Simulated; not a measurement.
Input and command of a calculation (plane waves; scalar-relativistic PAW potentials unless the input names others):

```yaml
crystal:
  lattice:
    - [2.784525755, 0.0, 0.0]
    - [-1.3922628775, 2.4114700413, 0.0180860253]
    - [0.0, 0.0365918548, 4.8789139732]
  atoms:
    - { symbol: Ni, position: [0.0, 0.0, 0.5] }
    - { symbol: O, position: [0.6666666667, 0.3333333333, 0.6912080179] }
    - { symbol: O, position: [0.3333333333, 0.6666666667, 0.3087919821] }
  symmetry: { detect: false }
kpoints:
  mp_grid: { grid: [12, 12, 6] }
hamiltonian:
  xc: rpbe
scf:
  occupations: { method: gaussian, width: 0.05 }
output:
  forces: true
  eigenvalues: true
  stress: true
```

```bash
dft run input.yaml --threads 1 --pin off --max-ram 2560MiB --backend cpu --events-out ev --progress --plain --runs-dir out
```

Abridged log:
```
Pseudopotentials: kind: paw
Pseudopotential: Ni, paw, valence charge 18, recommended cutoff 420 eV (normal)
Pseudopotential: O, paw, valence charge 6, recommended cutoff 420 eV (normal)
Functional definition: RPBE
Crystal: 3 atoms, lattice volume = 32.759 Å³
Basis set: ecut = 420 eV, 659 PW (Γ), exchange–correlation on 40×40×72 points (8 copies of the dense FFT grid, shifted against one another)
Bands: 19, of which v1, the nominal top of the filled ones, is band 15 counted from 1 (14 counted from 0)
Symmetry: 1 space group operations
k-points: 436 of 864 (time reversal used)
Initial density: superposition of atomic densities (neutral atoms: chi_scale 0, normalization atom), corrected by the library's trained network
Initial wavefunctions: pseudopotential atomic-orbital guess
Functional: x = rpbe, c = pbe(β = 0.06672455)
SCF iter   1: F=—  HF=-6980.265206 eV  |F-HF|=—  |Δ(HF+E_count)|=         —  Δρ=1.17e-2  dr2=2.81e-2  ethr=1.77e-3  ⟨swp⟩=6.2  Hψ=37881  notcnv=0
SCF iter   2: F=—  HF=-6980.283811 eV  |F-HF|=—  |Δ(HF+E_count)|=   1.86e-2  Δρ=2.92e-2  dr2=2.09e-1  ethr=9.37e-5  ⟨swp⟩=2.3  Hψ=17510  notcnv=0
SCF iter   3: F=—  HF=-6980.263237 eV  |F-HF|=—  |Δ(HF+E_count)|=   2.06e-2  Δρ=9.16e-3  dr2=1.91e-2  ethr=9.37e-5  ⟨swp⟩=3.1  Hψ=16645  notcnv=0
SCF iter   4: F=—  HF=-6980.261412 eV  |F-HF|=—  |Δ(HF+E_count)|=   1.83e-3  Δρ=1.87e-3  dr2=5.36e-4  ethr=6.36e-5  ⟨swp⟩=2.0  Hψ=11941  notcnv=0
SCF iter   5: F=—  HF=-6980.261459 eV  |F-HF|=—  |Δ(HF+E_count)|=   4.73e-5  Δρ=2.20e-4  dr2=3.15e-6  ethr=1.79e-6  ⟨swp⟩=2.2  Hψ=10799  notcnv=0
SCF iter   6: F=—  HF=-6980.261451 eV  |F-HF|=—  |Δ(HF+E_count)|=   8.27e-6  Δρ=4.28e-5  dr2=3.96e-7  ethr=1.05e-8  ⟨swp⟩=2.4  Hψ=15549  notcnv=0
SCF iter   7: F=—  HF=-6980.261451 eV  |F-HF|=—  |Δ(HF+E_count)|=   1.85e-7  Δρ=2.44e-5  dr2=2.53e-7  ethr=3.33e-10  ⟨swp⟩=6.7  Hψ=40036  notcnv=0
SCF iter   8: F=—  HF=-6980.261451 eV  |F-HF|=—  |Δ(HF+E_count)|=   2.98e-9  Δρ=2.15e-5  dr2=2.04e-7  ethr=8.44e-10  ⟨swp⟩=2.5  Hψ=11442  notcnv=0
SCF iter   9: F=-6980.261451 eV  HF=-6980.261451 eV  |F-HF|=3.38e-8  |Δ(HF+E_count)|=   9.97e-9  Δρ=9.67e-6  dr2=4.03e-8  ethr=3.33e-10  ⟨swp⟩=3.0  Hψ=30605  notcnv=0
SCF 1 converged in 9 iterations: F = -6980.261451 eV  dr2 = 4.03e-8
SCF converged after 9 iterations
Free energy (F): -6980.261451 eV
Harris-Foulkes:  -6980.261451 eV  (|F-HF|=3.38e-8)
Internal energy: -6980.261451 eV  (E = F + TS)
E sigma→0 (E₀):  -6980.261451 eV
Fermi energy:    7.316252 eV
--- Forces (eV/Å), atoms counted from 1 ---
  atom   1  Ni     0.00000001    -0.00000858     0.00042020
  atom   2  O     -0.00000001    -0.22528928     0.75823941
  atom   3  O      0.00000001     0.22529339    -0.75847002
--- Stress (GPa, compression-positive) ---
       12.668072       0.000000       0.000000
        0.000000      14.381248      -1.980277
        0.000000      -1.980277       8.871822
  P = ⅓ Tr σ = 11.9737 GPa (119.737 kbar)
```

Apart from outputs and empty bands, the input differs from a reference run on usual settings in hamiltonian.xc: "pbesol" → "rpbe"; crystal.symmetry: not typed → {"detect": false}; basis.ecutwfc: 420 → not typed. The reference, at the same geometry (not necessarily relaxed), gave pressure 0.06 GPa, largest force 0.205 eV/Å, gap on the mesh 1.01 eV. This run converged in 9 SCF iterations (reference: 7) with a total energy on another zero, pressure 11.97 GPa, largest force 0.791 eV/Å, gap on the mesh 1.13 eV.

The run took 15 s on 1 thread of Intel(R) Xeon(R) 6975P-C (Granite Rapids) (shared host), peak memory 0.57 GiB.